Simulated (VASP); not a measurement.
# AlCo3 (P1) in VASP: single point with PBE

Aim: the single point of AlCo3 with PBE.

All numbers are computed with VASP 6.6.1; they aren't measurements. Logs are shortened: lines on timing, memory, paths and dates and some standing lists are left out, and cuts for length are marked.

## (1) The structure

The typed cell holds 4 atoms: a = 3.551 Å, b = 3.584 Å, c = 3.677 Å, α = 90.36°, β = 89.42°, γ = 90.81°.

The cell comes from a database or a generator and needn't be the stable form of this composition.

## (2) Single point, PBE, collinear spin, typed start

File INCAR:

```
SYSTEM = AlCo3
PREC = Accurate ; ENCUT = 520
EDIFF = 1E-6 ; ISMEAR = 1
SIGMA = 0.1 ; LREAL = .False.
LASPH = .True. ; NELM = 150
ALGO = Normal ; ISIF = 2
LWAVE = .False. ; LCHARG = .False.
ISPIN = 2 ; MAGMOM = 0 3.2 3.2 3.2
LORBIT = 11 ; LMAXMIX = 4
GGA = PE ; NBANDS = 27
```

File KPOINTS:

```
Automatic mesh
0
Gamma
  5 5 5
  0 0 0
```

File POSCAR:

```
AlCo3
1.0
    3.5505300000     -0.0251100000      0.0183500000
   -0.0251100000      3.5834700000     -0.0113100000
    0.0183500000     -0.0113100000      3.6766700000
Al Co
1 3
Direct
    0.9751799993      0.9832000003      0.0033400003
    0.4881600010      0.4890199996      0.9948399993
    0.5020899999      0.0125199987      0.4989999999
    0.0300999993      0.5107699999      0.4858400002
```

Potentials or basis: VASP PAW PBE potentials, release 64 (Al, Co).

Started as:

```bash
> cat potpaw_PBE.64/Al/POTCAR potpaw_PBE.64/Co/POTCAR > POTCAR
> mpirun -np 1 vasp_std > vasp.out
```

OUTCAR:

```text
SYSTEM = AlCo3
   PREC = Accurate
   ENCUT = 520
   EDIFF = 1E-6
   ISMEAR = 1
   LREAL = .False.
   LASPH = .True.
   NELM = 150
   ISIF = 2
   ISPIN = 2
   LORBIT = 11
   GGA = PE

 ion  position               nearest neighbor table
   1  0.975  0.983  0.003-   2 2.46   3 2.47   4 2.47   3 2.52   2 2.52   4 2.55   2 2.55   2 2.56
                             4 2.59   3 2.62   3 2.63   4 2.69
   2  0.488  0.489  0.995-   4 2.42   1 2.46   3 2.49   4 2.49   1 2.52   3 2.53   1 2.55   1 2.56
                             3 2.62   3 2.63   4 2.65   4 2.67
   3  0.502  0.013  0.499-   4 2.44   4 2.47   1 2.47   2 2.49   1 2.52   2 2.53   4 2.57   4 2.62
                             1 2.62   2 2.62   1 2.63   2 2.63
   4  0.030  0.511  0.486-   2 2.42   3 2.44   3 2.47   1 2.47   2 2.49   1 2.55   3 2.57   1 2.59
                             3 2.62   2 2.65   2 2.67   1 2.69

  LATTYP: Found a triclinic cell.
 ALAT       =     5.0852523256
 B/A-ratio  =     0.6982281271
 C/A-ratio  =     1.0064649527
 COS(alpha) =     0.0025554265
 COS(beta)  =     0.5180100221
 COS(gamma) =     0.6908675341

  Lattice vectors:

 A1 = (   3.5321800000,  -0.0138000000,  -3.6583200000)
 A2 = (   3.5505300000,  -0.0251100000,   0.0183500000)
 A3 = (   0.0067600000,  -3.5721600000,  -3.6653600000)

Analysis of symmetry for initial positions (statically):
=====================================================================
 Subroutine PRICEL returns:
 Original cell was already a primitive cell.

 Routine SETGRP: Setting up the symmetry group for a
 triclinic supercell.

 Subroutine GETGRP returns: Found  1 space group operations
 (whereof  1 operations were pure point group operations)
 out of a pool of  2 trial point group operations.

The static configuration has the point symmetry C_1 .

Analysis of symmetry for dynamics (positions and initial velocities):
=====================================================================
 Subroutine PRICEL returns:
 Original cell was already a primitive cell.

 Routine SETGRP: Setting up the symmetry group for a
 triclinic supercell.

 Subroutine GETGRP returns: Found  1 space group operations
 (whereof  1 operations were pure point group operations)
 out of a pool of  2 trial point group operations.

The dynamic configuration has the point symmetry C_1 .

Analysis of structural, dynamic, and magnetic symmetry:
=====================================================================
 Subroutine PRICEL returns:
 Original cell was already a primitive cell.

 Routine SETGRP: Setting up the symmetry group for a
 triclinic supercell.

 Subroutine GETGRP returns: Found  1 space group operations
 (whereof  1 operations were pure point group operations)
 out of a pool of  2 trial point group operations.

The overall configuration has the point symmetry C_1 .

 Subroutine INISYM returns: Found  1 space group operations
 (whereof  1 operations are pure point group operations),
 and found     1 'primitive' translations

----------------------------------------------------------------------------------------

                                     Primitive cell

  volume of cell :      46.7751

  direct lattice vectors                    reciprocal lattice vectors
     3.550530000 -0.025110000  0.018350000     0.281669253  0.001969288 -0.001399733
    -0.025110000  3.583470000 -0.011310000     0.001969288  0.279075602  0.000848651
     0.018350000 -0.011310000  3.676670000    -0.001399733  0.000848651  0.271994844

  length of vectors
     3.550666207  3.583575822  3.676733187     0.281679615  0.279083840  0.271999770

  position of ions in fractional coordinates (direct lattice)
     0.975179999  0.983200000  0.003340000
     0.488160001  0.489020000  0.994839999
     0.502090000  0.012519999  0.499000000
     0.030099999  0.510770000  0.485840000

  ion indices of the primitive-cell ions
   primitive index   ion index
                 1           1
                 2           2
                 3           3
                 4           4

----------------------------------------------------------------------------------------

 KPOINTS: Automatic mesh

Automatic generation of k-mesh.
 Grid dimensions read from file:
 generate k-points for:    5    5    5

 Generating k-lattice:

  Cartesian coordinates                     Fractional coordinates (reciprocal lattice)
     0.056333851  0.000393858 -0.000279947     0.200000000 -0.000000000 -0.000000000
     0.000393858  0.055815120  0.000169730    -0.000000000  0.200000000  0.000000000
    -0.000279947  0.000169730  0.054398969    -0.000000000  0.000000000  0.200000000

  Length of vectors
     0.056335923  0.055816768  0.054399954

  Shift w.r.t. Gamma in fractional coordinates (k-lattice)
     0.000000000  0.000000000  0.000000000

 Subroutine IBZKPT returns following result:
 ===========================================

 Found     63 irreducible k-points:

 Following reciprocal coordinates:
            Coordinates               Weight
  0.000000  0.000000  0.000000      1.000000
  0.200000 -0.000000  0.000000      2.000000
  0.400000 -0.000000  0.000000      2.000000
 -0.000000  0.200000  0.000000      2.000000
  0.200000  0.200000  0.000000      2.000000
  0.400000  0.200000  0.000000      2.000000
[... 16 lines left out ...]
 -0.200000  0.200000  0.200000      2.000000
 -0.000000  0.400000  0.200000      2.000000
 [... further k-points ...]
   k-points           NKPTS =     63   k-points in BZ     NKDIM =     63   number of bands    NBANDS=     27
   number of dos      NEDOS =    301   number of ions     NIONS =      4
   total plane-waves  NPLWV =  21952
   dimension x,y,z NGX =    28 NGY =   28 NGZ =   28
   dimension x,y,z NGXF=    56 NGYF=   56 NGZF=   56
   ions per type =               1   3
   NGX,Y,Z   is equivalent  to a cutoff of  13.11, 12.99, 12.66 a.u.
   NGXF,Y,Z  is equivalent  to a cutoff of  26.22, 25.98, 25.32 a.u.
 SYSTEM =  AlCo3
   PREC   = accura    normal or accurate (medium, high low for compatibility)
   ISTART =      0    job   : 0-new  1-cont  2-samecut
   ICHARG =      2    charge: 1-file 2-atom 10-const
   ISPIN  =      2    spin polarized calculation?
   LNONCOLLINEAR =      F non collinear calculations
   LSORBIT =      F    spin-orbit coupling
   LASPH  =      T    aspherical Exc in radial PAW
   ENCUT  =  520.0 eV  38.22 Ry    6.18 a.u.   6.60  6.66  6.84*2*pi/ulx,y,z
   NELM   =    150;   NELMIN=  2; NELMDL= -5     # of ELM steps
   EDIFF  = 0.1E-05   stopping-criterion for ELM
   LREAL  =      F    real-space projection
   EDIFFG = 0.1E-04   stopping-criterion for IOM
   NSW    =      0    number of steps for IOM
   IBRION =     -1    ionic relax: 0-MD 1-quasi-New 2-CG
   NFREE  =      0    steps in history (QN), initial steepest desc. (CG)
   ISIF   =      2    stress and relaxation
   ISYM   =      2    0-nonsym 1-usesym 2-fastsym
   POTIM  = 0.5000    time-step for ionic-motion
   TEBEG  =    0.0;   TEEND  =   0.0 temperature during run
   PSTRESS=    0.0 pullay stress
   NELECT =      30.0000    total number of electrons
   NUPDOWN=      -1.0000    fix difference up-down
   EMIN   =  10.00;   EMAX   =-10.00  energy-range for DOS
   EFERMI =   0.00;   METHOD = LEGACY
   ISMEAR =     1;   SIGMA  =   0.10  broadening in eV -4-tet -1-fermi 0-gaus
   EFERMI_NEDOS =   21; number of points for ismear=-14 and -15
   IALGO  =     38    algorithm
   IMIX   =      4    mixing-type and parameters
     AMIX     =   0.40;   BMIX     =  1.00
     AMIX_MAG =   1.60;   BMIX_MAG =  1.00
  volume/ion in A,a.u.               =      11.69        78.91
  Fermi-wavevector in a.u.,A,eV,Ry     =   1.411812  2.667939 27.119327  1.993214
  Thomas-Fermi vector in A             =   2.533625
   LORBIT       =     11    0 simple, 1 ext, 2 COOP (PROOUT), +10 PAW based schemes
   GGA     = PE    functional components
   LHFCALC =     F    Hartree Fock is set to
   AEXX    =    0.0000 exact exchange contribution
   IVDW    =     0    specifies the selected vdW correction
   LEPSILON=     F    determine dielectric tensor
   LRPA    =     F    only Hartree local field effects (RPA)
 spin polarized calculation
 Methfessel and Paxton  Order N= 1 SIGMA  =   0.10
  energy-cutoff  :      520.00
  volume of cell :       46.78
 maximum number of plane-waves:      1274
   NGX = 13   NGY = 13   NGZ = 13

 number of electron      29.9999992 magnetization       3.8058650

 Free energy of the ion-electron system (eV)
  ---------------------------------------------------
  ext. energy  EPLUGINS =         0.00000000
  ---------------------------------------------------
  free energy    TOTEN  =       -25.46031246 eV

  energy without entropy =      -25.45940772  energy(sigma->0) =      -25.46001088

 E-fermi :   9.7587     XC(G=0): -12.5880

 val. band max:        9.7568652194   @ k =   0.4000   0.4000   0.2000
 cond. band min:       9.7609400572   @ k =  -0.4000   0.2000   0.4000
 fundamental gap:      0.0040748379
 Fermi energy:         9.7587282593

 spin component 1

 k-point     1 :       0.0000    0.0000    0.0000
  band No.  band energies     occupation
      1      -0.0404      1.00000
      2       4.8419      1.00000
      3       5.7470      1.00000
      4       5.8697      1.00000
      5       6.1061      1.00000
      6       6.1707      1.00000
[... 19 lines left out ...]
     26      23.0794      0.00000
     27      23.4414      0.00000

 k-point     2 :       0.2000   -0.0000    0.0000
  band No.  band energies     occupation
      1       0.4497      1.00000
      2       4.9903      1.00000
      3       5.6115      1.00000
      4       6.0578      1.00000
      5       6.2007      1.00000
      6       6.2655      1.00000
[... 19 lines left out ...]
     26      22.1097      0.00000
     27      22.6311      0.00000

 k-point     3 :       0.4000   -0.0000    0.0000
  band No.  band energies     occupation
      1       1.8233      1.00000
      2       3.9349      1.00000
      3       5.6768      1.00000
      4       6.3619      1.00000
      5       6.4694      1.00000
      6       6.5080      1.00000
[... 594 lines left out ...]
      1       1.3451      1.00000
      2       5.2936      1.00000
      3       5.8222      1.00000
      4       5.9740      1.00000
      5       6.0505      1.00000
      6       6.4765      1.00000
[... 19 lines left out ...]
     26      23.4633      0.00000
     27      23.6894      0.00000

 k-point    24 :      -0.0000    0.4000    0.2000
  band No.  band energies     occupation
      1       2.1902      1.00000
      2       4.2162      1.00000
      3       5.7640      1.00000
      4       6.0789      1.00000
      5       6.4439      1.00000
      6       6.7163      1.00000
[... 19 lines left out ...]
     26      22.4204      0.00000
     27      22.9244      0.00000

 [... further k-points ...]

 spin component 2

 k-point     1 :       0.0000    0.0000    0.0000
  band No.  band energies     occupation
      1      -0.0423      1.00000
      2       5.8633      1.00000
      3       6.6674      1.00000
      4       6.7587      1.00000
      5       7.1117      1.00000
      6       7.1353      1.00000
[... 19 lines left out ...]
     26      23.2617      0.00000
     27      23.6379      0.00000

 k-point     2 :       0.2000   -0.0000    0.0000
  band No.  band energies     occupation
      1       0.4472      1.00000
      2       5.8398      1.00000
      3       6.3997      1.00000
      4       7.0004      1.00000
      5       7.1565      1.00000
      6       7.2057      1.00000
[... 19 lines left out ...]
     26      22.3711      0.00000
     27      22.7549      0.00000

 k-point     3 :       0.4000   -0.0000    0.0000
  band No.  band energies     occupation
      1       1.8224      1.00000
      2       4.0876      1.00000
      3       6.7294      1.00000
      4       7.1593      1.00000
      5       7.2792      1.00000
      6       7.5263      1.00000
[... 594 lines left out ...]
      1       1.3444      1.00000
      2       6.0390      1.00000
      3       6.4586      1.00000
      4       6.5829      1.00000
      5       7.0092      1.00000
      6       7.4497      1.00000
[... 19 lines left out ...]
     26      23.6308      0.00000
     27      23.8632      0.00000

 k-point    24 :      -0.0000    0.4000    0.2000
  band No.  band energies     occupation
      1       2.1919      1.00000
      2       4.3822      1.00000
      3       6.5115      1.00000
      4       6.9818      1.00000
      5       7.2840      1.00000
      6       7.6859      1.00000
[... 19 lines left out ...]
     26      22.7419      0.00000
     27      23.1470      0.00000

 [... further k-points ...]
[... 5 lines left out ...]
  --------------------------------------------------------------------------------------
  -------------------------------------------------------------------------------------
  Total       -1.0035741     -0.8897496     -1.1428085      0.1787721      0.0327116     -0.2584871
  in kB      -34.3752011    -30.4763979    -39.1443670      6.1234426      1.1204640     -8.8539012
  external PRESSURE =     -34.6653220 kB  Pullay stress =       0.0000000 kB

 VOLUME and BASIS-vectors are now :
 -----------------------------------------------------------------------------
  energy-cutoff  :      520.00
  volume of cell :       46.78
      direct lattice vectors                 reciprocal lattice vectors
     3.550530000 -0.025110000  0.018350000     0.281669253  0.001969288 -0.001399733
    -0.025110000  3.583470000 -0.011310000     0.001969288  0.279075602  0.000848651
     0.018350000 -0.011310000  3.676670000    -0.001399733  0.000848651  0.271994844

 POSITION                                       TOTAL-FORCE (eV/Angst)
 -----------------------------------------------------------------------------------
      3.43778      3.49874      0.01905         0.500521      0.421639     -0.326016
      1.73920      1.72888      3.66113         0.063427      0.016832     -0.086101
      1.79153      0.02661      1.84373        -0.161982     -0.085297      0.070399
      0.10296      1.82408      1.78105        -0.401966     -0.353175      0.341717
 -----------------------------------------------------------------------------------
    total drift:                                0.000066      0.000192     -0.000132

  FREE ENERGIE OF THE ION-ELECTRON SYSTEM (eV)
  ---------------------------------------------------
  free  energy   TOTEN  =       -25.4603124599 eV

  energy  without entropy=      -25.4594077160  energy(sigma->0) =      -25.46001088

 total charge

# of ion       s       p       d       tot
------------------------------------------
    1        0.408   0.406   0.000   0.814
    2        0.462   0.490   7.327   8.279
    3        0.463   0.491   7.305   8.259
    4        0.467   0.494   7.297   8.257
--------------------------------------------------
tot          1.799   1.881  21.928  25.609

 magnetization (x)

# of ion       s       p       d       tot
------------------------------------------
    1       -0.004  -0.037   0.000  -0.041
    2       -0.003  -0.008   1.239   1.228
    3       -0.002  -0.006   1.338   1.330
    4       -0.001  -0.005   1.383   1.376
--------------------------------------------------
tot         -0.010  -0.056   3.959   3.893
```

It took 3 min on 1 thread of Intel Xeon Platinum 8375C at 2.90GHz (Ice Lake), shared host; peak memory 0.24 GiB.

Results:

* Free energy: -25.4603 eV
* Pressure: -3.5 GPa
* Largest force: 0.731 eV/Å
* Band gap on the k mesh: none (metal or under the smearing width)
* Net moment: 3.81 μB per cell
* Site moments: Al -0.04; Co +1.23, +1.33, +1.38 μB
* Valence electrons inside the program's atomic spheres: Al 0.81; Co 8.28, 8.26

Forces in eV/Å, atoms in the order of the input:
```
Al   0.501  0.422 -0.326
Co   0.063  0.017 -0.086
Co  -0.162 -0.085  0.070
Co  -0.402 -0.353  0.342
```

Levels at points of the mesh, in eV from the Fermi level:
Spin up:
```tsv
k point	band 14	band 15	band 16	band 17	band 18	band 19	band 20	band 21
(0.00, 0.00, 0.00)	-0.31	-0.28	-0.22	0.43	0.98	1.24	6.17	6.65
```
Spin down:
| k point | band 9 | band 10 | band 11 | band 12 | band 13 | band 14 | band 15 | band 16 | band 17 | band 18 |
| --- | --- | --- | --- | --- | --- | --- | --- | --- | --- | --- |
| (0.00, 0.00, 0.00) | -0.46 | -0.34 | 0.34 | 0.40 | 0.49 | 0.84 | 1.03 | 1.06 | 1.10 | 1.16 |
